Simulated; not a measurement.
# CaGe2 (R-3m)

Method: DFT PBE, scalar-relativistic, plane waves, PAW.

Cutoff 420 eV; k points 12×12×12 on the computed 3-atom cell (Γ-centred); Gaussian smearing, width 0.10 eV; no spin polarisation.

The structure is relaxed at this level of theory with its symmetry kept. Whether it is the stable form of this composition wasn't checked.

The structure is trigonal, space group R-3m (No. 166). Conventional cell: a = 4.013 Å, b = 4.013 Å, c = 15.786 Å, α = 90.00°, β = 90.00°, γ = 120.00°. Around Ca (site symmetry -3m) lie 8 Ge at 3.11 to 3.19 Å. Ge (site symmetry 3m) has 3 Ge at 2.57 Å as nearest neighbours.

- Volume per atom: 24.46 Å³
- Formation energy from the elements' standard states (uncorrected): -0.493 eV/atom
- Kohn–Sham band gap: none (metal)
- Density of states at the Fermi level: 0.54 states/eV per cell
- Bulk modulus: 50 GPa
- Its pressure derivative: 4.4
- Bader charges (e): Ca (1 in the cell) 1.31, Ge (2 in the cell) -0.66

Time and hardware: 11 of the runs behind this took 1.4 to 89 s of wall time each (median 63 s), on one thread of Arm Neoverse V1 (where recorded). Some hosts were shared, so the times are rough. The program was a development build.
